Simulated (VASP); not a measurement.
# GaAs (Pmm2) in VASP: a series of runs

The runs below take GaAs through single point, with PBEsol.

Everything below comes from runs of VASP 6.6.1. Logs are shortened: lines on timing, memory, paths and dates and some standing lists are left out, and cuts for length are marked.

**1. Starting point**

It takes space group Pmm2 (No. 25, orthorhombic). Conventional cell: a = 2.675 Å, b = 5.269 Å, c = 2.822 Å, α = 90.00°, β = 90.00°, γ = 90.00°. Around As (site symmetry mm2) lie 4 As at 2.68 to 2.82 Å and 2 Ga at 2.82 Å. Around Ga (site symmetry mm2) lie 4 Ga at 2.68 to 2.82 Å and 2 As at 2.82 Å.

Measurements of this composition are mostly on another form, of space group No. 216.

**2. Single point, PBEsol**

The input, INCAR:

```
SYSTEM = GaAs
PREC = Normal ; ENCUT = 900
EDIFF = 1E-6 ; ISMEAR = 0
SIGMA = 0.05 ; LREAL = .FALSE.
LASPH = .TRUE. ; NELM = 100
ALGO = Normal ; ISIF = 2
LWAVE = .FALSE. ; LCHARG = .FALSE.
GGA = PS ; NBANDS = 16
ADDGRID = .FALSE.
```

The input, KPOINTS:

```
Automatic mesh
0
G
  12 6 12
  0 0 0
```

The input, POSCAR:

```
GaAs
1.0
    2.6750630000      0.0000000000      0.0000000000
    0.0000000000      5.2694780000      0.0000000000
    0.0000000000      0.0000000000      2.8221000000
As Ga
1 1
Direct
    0.0000000000      0.0000000000      0.0006130000
    0.0000000000      0.5000000000      0.6493870000
```

Potentials or basis: VASP PAW PBE potentials, release 64 (As, Ga_h).

The run is started by

```bash
cat potpaw_PBE.64/As/POTCAR potpaw_PBE.64/Ga_h/POTCAR > POTCAR
mpirun -np 1 vasp_std > vasp.out
```

OUTCAR:

```text
SYSTEM = GaAs
   PREC = Normal
   ENCUT = 900
   EDIFF = 1E-6
   ISMEAR = 0
   LREAL = .FALSE.
   LASPH = .TRUE.
   NELM = 100
   ISIF = 2
   GGA = PS

 Found    196 irreducible k-points:

 Following reciprocal coordinates:
            Coordinates               Weight
  0.000000  0.000000  0.000000      1.000000
  0.083333  0.000000  0.000000      2.000000
  0.166667  0.000000  0.000000      2.000000
  0.250000  0.000000  0.000000      2.000000
  0.333333  0.000000  0.000000      2.000000
  0.416667  0.000000  0.000000      2.000000
   k-points           NKPTS =    196   k-points in BZ     NKDIM =    196   number of bands    NBANDS=     16
   number of dos      NEDOS =    301   number of ions     NIONS =      2
   total plane-waves  NPLWV =  19200
   dimension x,y,z NGX =    20 NGY =   40 NGZ =   24
   dimension x,y,z NGXF=    40 NGYF=   80 NGZF=   48
   ions per type =               1   1
   NGX,Y,Z   is equivalent  to a cutoff of  12.43, 12.62, 14.14 a.u.
   NGXF,Y,Z  is equivalent  to a cutoff of  24.86, 25.24, 28.28 a.u.
 SYSTEM =  GaAs
   PREC   = normal    normal or accurate (medium, high low for compatibility)
   ISTART =      0    job   : 0-new  1-cont  2-samecut
   ICHARG =      2    charge: 1-file 2-atom 10-const
   ISPIN  =      1    spin polarized calculation?
   LNONCOLLINEAR =      F non collinear calculations
   LSORBIT =      F    spin-orbit coupling
   LASPH  =      T    aspherical Exc in radial PAW
   ENCUT  =  900.0 eV  66.15 Ry    8.13 a.u.   6.54 12.89  6.90*2*pi/ulx,y,z
   NELM   =    100;   NELMIN=  2; NELMDL= -5     # of ELM steps
   EDIFF  = 0.1E-05   stopping-criterion for ELM
   LREAL  =      F    real-space projection
   EDIFFG = 0.1E-04   stopping-criterion for IOM
   NSW    =      0    number of steps for IOM
   IBRION =     -1    ionic relax: 0-MD 1-quasi-New 2-CG
   NFREE  =      0    steps in history (QN), initial steepest desc. (CG)
   ISIF   =      2    stress and relaxation
   ISYM   =      2    0-nonsym 1-usesym 2-fastsym
   POTIM  = 0.5000    time-step for ionic-motion
   TEBEG  =    0.0;   TEEND  =   0.0 temperature during run
   PSTRESS=    0.0 pullay stress
   NELECT =      18.0000    total number of electrons
   NUPDOWN=      -1.0000    fix difference up-down
   EMIN   =  10.00;   EMAX   =-10.00  energy-range for DOS
   EFERMI =   0.00;   METHOD = LEGACY
   ISMEAR =     0;   SIGMA  =   0.05  broadening in eV -4-tet -1-fermi 0-gaus
   EFERMI_NEDOS =   21; number of points for ismear=-14 and -15
   IALGO  =     38    algorithm
   IMIX   =      4    mixing-type and parameters
     AMIX     =   0.40;   BMIX     =  1.00
     AMIX_MAG =   1.60;   BMIX_MAG =  1.00
  volume/ion in A,a.u.               =      19.89       134.23
  Fermi-wavevector in a.u.,A,eV,Ry     =   1.256824  2.375052 21.491839  1.579606
  Thomas-Fermi vector in A             =   2.390513
   LORBIT       =      0    0 simple, 1 ext, 2 COOP (PROOUT), +10 PAW based schemes
   GGA     = PS    functional components
   LHFCALC =     F    Hartree Fock is set to
   AEXX    =    0.0000 exact exchange contribution
   IVDW    =     0    specifies the selected vdW correction
   LEPSILON=     F    determine dielectric tensor
   LRPA    =     F    only Hartree local field effects (RPA)
 non-spin polarized calculation
 Gauss-broadening in eV      SIGMA  =   0.05
  energy-cutoff  :      900.00
  volume of cell :       39.78
 maximum number of plane-waves:      2464
   NGX = 13   NGY = 25   NGZ = 13

 number of electron      17.9999984 magnetization

 Free energy of the ion-electron system (eV)
  ---------------------------------------------------
  ext. energy  EPLUGINS =         0.00000000
  ---------------------------------------------------
  free energy    TOTEN  =        -8.29355484 eV

  energy without entropy =       -8.29254221  energy(sigma->0) =       -8.29304853

 E-fermi :   5.8949     XC(G=0): -10.6537

 val. band max:        5.8773139760   @ k =   0.1667   0.5000   0.0833
 cond. band min:       5.8998118256   @ k =   0.4167   0.0000   0.4167
 fundamental gap:      0.0224978496
 Fermi energy:         5.8948865739

 k-point     1 :       0.0000    0.0000    0.0000
  band No.  band energies     occupation
      1      -9.0625      2.00000
      2      -8.9596      2.00000
      3      -8.7022      2.00000
      4      -8.6325      2.00000
      5      -8.5776      2.00000
      6      -7.7907      2.00000
[... 8 lines left out ...]
     15      17.6338      0.00000
     16      18.1372      0.00000

 k-point     2 :       0.0833    0.0000    0.0000
  band No.  band energies     occupation
      1      -9.0373      2.00000
      2      -8.9492      2.00000
      3      -8.7008      2.00000
      4      -8.6478      2.00000
      5      -8.5889      2.00000
      6      -7.6575      2.00000
[... 8 lines left out ...]
     15      17.8936      0.00000
     16      18.7514      0.00000

 k-point     3 :       0.1667    0.0000    0.0000
  band No.  band energies     occupation
      1      -8.9834      2.00000
      2      -8.9085      2.00000
      3      -8.6973      2.00000
      4      -8.6888      2.00000
      5      -8.6196      2.00000
      6      -7.2585      2.00000
[... 8 lines left out ...]
     15      17.3660      0.00000
     16      18.3843      0.00000

 k-point     4 :       0.2500    0.0000    0.0000
  band No.  band energies     occupation
      1      -8.9487      2.00000
      2      -8.8185      2.00000
      3      -8.7442      2.00000
      4      -8.6918      2.00000
      5      -8.6611      2.00000
      6      -6.6041      2.00000
[... 8 lines left out ...]
     15      18.0721      0.00000
     16      18.9958      0.00000

 k-point     5 :       0.3333    0.0000    0.0000
  band No.  band energies     occupation
      1      -8.9293      2.00000
      2      -8.7979      2.00000
      3      -8.7169      2.00000
      4      -8.7022      2.00000
      5      -8.6866      2.00000
      6      -5.7352      2.00000
[... 8 lines left out ...]
     15      18.9507      0.00000
     16      19.7884      0.00000

 k-point     6 :       0.4167    0.0000    0.0000
  band No.  band energies     occupation
      1      -8.9178      2.00000
      2      -8.8364      2.00000
      3      -8.7321      2.00000
      4      -8.6828      2.00000
      5      -8.6418      2.00000
      6      -4.7945      2.00000
[... 8 lines left out ...]
     15      19.8484      0.00000
     16      20.4564      0.00000

 [... further k-points ...]

------------------------ aborting loop because EDIFF is reached ----------------------------------------

  FORCE on cell =-STRESS in cart. coord.  units (eV):
  Direction    XX          YY          ZZ          XY          YZ          ZX
  --------------------------------------------------------------------------------------
  -------------------------------------------------------------------------------------
  Total       -0.4212317     -0.6935627     -1.4690068      0.0000000      0.0000000      0.0000000
  in kB      -16.9651463    -27.9333031    -59.1643871      0.0000000      0.0000000      0.0000000
  external PRESSURE =     -34.6876122 kB  Pullay stress =       0.0000000 kB

 VOLUME and BASIS-vectors are now :
 -----------------------------------------------------------------------------
  energy-cutoff  :      900.00
  volume of cell :       39.78
      direct lattice vectors                 reciprocal lattice vectors
     2.675063000  0.000000000  0.000000000     0.373822972  0.000000000  0.000000000
     0.000000000  5.269478000  0.000000000     0.000000000  0.189772118  0.000000000
     0.000000000  0.000000000  2.822100000     0.000000000  0.000000000  0.354346054

 POSITION                                       TOTAL-FORCE (eV/Angst)
 -----------------------------------------------------------------------------------
      0.00000      0.00000      0.00173         0.000000      0.000000     -0.076521
      0.00000      2.63474      1.83264         0.000000      0.000000      0.076521
 -----------------------------------------------------------------------------------
    total drift:                                0.000000     -0.000000      0.000996

  FREE ENERGIE OF THE ION-ELECTRON SYSTEM (eV)
  ---------------------------------------------------
  free  energy   TOTEN  =        -8.2935548413 eV

  energy  without entropy=       -8.2925422098  energy(sigma->0) =       -8.29304853
```

Wall time 41 s (1 thread of Intel Xeon 6975P-C (Granite Rapids), shared host); peak memory 0.38 GiB.

These settings aren't checked as converged: the numbers below hold their error.

Results:

```yaml
Free_energy: -8.2936 eV
Pressure: -3.5 GPa
Largest_force: 0.077 eV/Å
Band_gap_on_the_k_mesh: none (metal or under the smearing width)
```

Caveat: the PAW data sets were made with another functional, which shifts forces and pressure a little.

**3. Single point, PBEsol**

INCAR is that of step 2.

KPOINTS is that of step 2.

The input, POSCAR:

```
GaAs
1.0
    2.6750630000      0.0000000000      0.0000000000
    0.0000000000      5.2694780000      0.0000000000
    0.0000000000      0.0000000000      2.8221000000
As Ga
1 1
Direct
    0.0141310000      0.0026390000     -0.0361220000
   -0.0024510000      0.4976780000      0.6388620000
```

Potentials or basis: VASP PAW PBE potentials, release 64 (As, Ga_h).

The run is started by

```bash
cat potpaw_PBE.64/As/POTCAR potpaw_PBE.64/Ga_h/POTCAR > POTCAR
mpirun -np 1 vasp_std > vasp.out
```

It took 93 s on 1 thread of Intel Xeon 6975P-C (Granite Rapids), shared host; peak memory 0.68 GiB.

These settings aren't checked as converged: the numbers below hold their error.

What came out:

```yaml
Free_energy: -8.2980 eV
Pressure: -3.3 GPa
Largest_force: 0.088 eV/Å
Band_gap_on_the_k_mesh: none (metal or under the smearing width)
```

Caveat: the PAW data sets were made with another functional, which shifts forces and pressure a little.

**4. Single point, PBEsol**

The input, INCAR:

```
SYSTEM = GaAs
PREC = Accurate ; ENCUT = 900
EDIFF = 1E-6 ; ISMEAR = 0
SIGMA = 0.05 ; LREAL = Auto
LASPH = .TRUE. ; NELM = 100
ALGO = Normal ; ISIF = 2
LWAVE = .FALSE. ; LCHARG = .FALSE.
GGA = PS ; NBANDS = 16
ADDGRID = .FALSE.
```

KPOINTS is that of step 3.

The input, POSCAR:

```
GaAs
1.0
    2.6750630000      0.0000000000      0.0000000000
    0.0000000000      5.2694780000      0.0000000000
    0.0000000000      0.0000000000      2.8221000000
As Ga
1 1
Direct
    0.0000000000      0.0000000000      0.0006130000
    0.0000000000      0.5000000000      0.6493870000
```

The run is started by

```bash
cat potpaw_PBE.64/As/POTCAR potpaw_PBE.64/Ga_h/POTCAR > POTCAR
mpirun -np 1 vasp_std > vasp.out
```

It took 1.9 min on 1 thread of Intel Xeon 6975P-C (Granite Rapids), shared host; peak memory 0.31 GiB.

These settings aren't checked as converged: the numbers below hold their error.

Results:

- Free energy: -8.2944 eV
- Pressure: -3.5 GPa
- Largest force: 0.076 eV/Å
- Band gap on the k mesh: none (metal or under the smearing width)

Caveat: the PAW data sets were made with another functional, which shifts forces and pressure a little.

**5. Single point, PBEsol**

INCAR is that of step 4.

KPOINTS is that of step 4.

The input, POSCAR:

```
GaAs
1.0
    2.6750630000      0.0000000000      0.0000000000
    0.0000000000      5.2694780000      0.0000000000
    0.0000000000      0.0000000000      2.8221000000
As Ga
1 1
Direct
    0.0141310000      0.0026390000     -0.0361220000
   -0.0024510000      0.4976780000      0.6388620000
```

Potentials or basis: VASP PAW PBE potentials, release 64 (As, Ga_h).

The run is started by

```bash
cat potpaw_PBE.64/As/POTCAR potpaw_PBE.64/Ga_h/POTCAR > POTCAR
mpirun -np 1 vasp_std > vasp.out
```

OUTCAR:

```text
SYSTEM = GaAs
   PREC = Accurate
   ENCUT = 900
   EDIFF = 1E-6
   ISMEAR = 0
   LREAL = Auto
   LASPH = .TRUE.
   NELM = 100
   ISIF = 2
   GGA = PS

 Found    436 irreducible k-points:

 Following reciprocal coordinates:
            Coordinates               Weight
  0.000000  0.000000  0.000000      1.000000
  0.083333  0.000000  0.000000      2.000000
  0.166667  0.000000  0.000000      2.000000
  0.250000  0.000000  0.000000      2.000000
  0.333333  0.000000  0.000000      2.000000
[... 192 lines left out ...]
------------------------ aborting loop because EDIFF is reached ----------------------------------------

  FORCE on cell =-STRESS in cart. coord.  units (eV):
  Direction    XX          YY          ZZ          XY          YZ          ZX
  --------------------------------------------------------------------------------------
  -------------------------------------------------------------------------------------
  Total       -0.3682094     -0.6156146     -1.5190548      0.0081823     -0.0278739      0.0110220
  in kB      -14.8296672    -24.7939383    -61.1800764      0.3295448     -1.1226235      0.4439105
  external PRESSURE =     -33.6012273 kB  Pullay stress =       0.0000000 kB

 VOLUME and BASIS-vectors are now :
 -----------------------------------------------------------------------------
  energy-cutoff  :      900.00
  volume of cell :       39.78
      direct lattice vectors                 reciprocal lattice vectors
     2.675063000  0.000000000  0.000000000     0.373822972  0.000000000  0.000000000
     0.000000000  5.269478000  0.000000000     0.000000000  0.189772118  0.000000000
     0.000000000  0.000000000  2.822100000     0.000000000  0.000000000  0.354346054

 POSITION                                       TOTAL-FORCE (eV/Angst)
 -----------------------------------------------------------------------------------
      0.03780      0.01391      2.72016        -0.006066     -0.050912     -0.066256
      2.66851      2.62250      1.80293         0.006066      0.050912      0.066256
 -----------------------------------------------------------------------------------
    total drift:                                0.000326      0.009028     -0.004983

  FREE ENERGIE OF THE ION-ELECTRON SYSTEM (eV)
  ---------------------------------------------------
  free  energy   TOTEN  =        -8.2986843938 eV

  energy  without entropy=       -8.2976529767  energy(sigma->0) =       -8.29816869
```

OSZICAR:

```text
N       E                     dE             d eps       ncg     rms          rms(c)
DAV:   1     0.124408255207E+03    0.12441E+03   -0.12994E+04 13960   0.201E+03
DAV:   2    -0.123886213944E+01   -0.12565E+03   -0.12085E+03 14840   0.402E+02
DAV:   3    -0.820649414312E+01   -0.69676E+01   -0.68809E+01 18480   0.832E+01
DAV:   4    -0.833993858647E+01   -0.13344E+00   -0.13341E+00 16352   0.118E+01
DAV:   5    -0.834451900099E+01   -0.45804E-02   -0.45803E-02 19776   0.203E+00    0.226E+00
DAV:   6    -0.830634059340E+01    0.38178E-01   -0.88688E-02 18456   0.627E+00    0.126E+00
DAV:   7    -0.829923919859E+01    0.71014E-02   -0.10906E-02 20544   0.107E+00    0.371E-01
DAV:   8    -0.829868045909E+01    0.55874E-03   -0.12805E-03 16088   0.443E-01    0.563E-02
DAV:   9    -0.829868413734E+01   -0.36783E-05   -0.67862E-05 18496   0.944E-02    0.270E-02
DAV:  10    -0.829868439375E+01   -0.25641E-06   -0.99412E-06 15944   0.269E-02
   1 F= -.82986844E+01 E0= -.82981687E+01  d E =-.103142E-02
```

stdout:

```text
POSCAR found type information on POSCAR AsGa
 POSCAR found :  2 types and       2 ions
 scaLAPACK will be used
 -----------------------------------------------------------------------------
|                                                                             |
|                                                                             |
|     You have a (more or less) 'small supercell' and for smaller cells       |
|     it is recommended to use the reciprocal-space projection scheme!        |
|     The real-space optimization is not efficient for small cells and it     |
|     is also less accurate ...                                               |
|     Therefore, set LREAL=.FALSE. in the INCAR file.                         |
|                                                                             |
 -----------------------------------------------------------------------------

 -----------------------------------------------------------------------------
|                                                                             |
|                                                                             |
|     You enforced a specific xc type in the INCAR file but a different       |
|     I HOPE YOU KNOW WHAT YOU ARE DOING!                                     |
|                                                                             |
 -----------------------------------------------------------------------------

 LDA part: xc-table for (Slater+PW92), standard interpolation
 POSCAR, INCAR and KPOINTS ok, starting setup
 FFT: planning ... GRIDC
 FFT: planning ... GRID_SOFT
 FFT: planning ... GRID
 WAVECAR not read
 entering main loop
```

Run time: 3.9 min. Hardware: 1 thread of Intel Xeon 6975P-C (Granite Rapids), shared host; peak memory 0.47 GiB.

The run converged, but some of its settings lie outside the range that counts as converged, so its numbers aren't taken as properties of the crystal.

Results:

```yaml
Free_energy: -8.2987 eV
Pressure: -3.4 GPa
Largest_force: 0.084 eV/Å
Band_gap_on_the_k_mesh: none (metal or under the smearing width)
```

Caveat: the PAW data sets were made with another functional, which shifts forces and pressure a little.

**6. The reference run**

An earlier run on the cell as given: functional PBE; potentials or basis VASP PAW PBE potentials, release 64 (As, Ga_d); cutoff 520 eV; k mesh 10 × 5 × 9; occupations fermi-dirac, width 0.05 eV; no spin polarisation.

* Pressure: 0.1 GPa
* Largest force: 0.059 eV/Å
* Band gap on the k mesh: none (metal or under the smearing width)
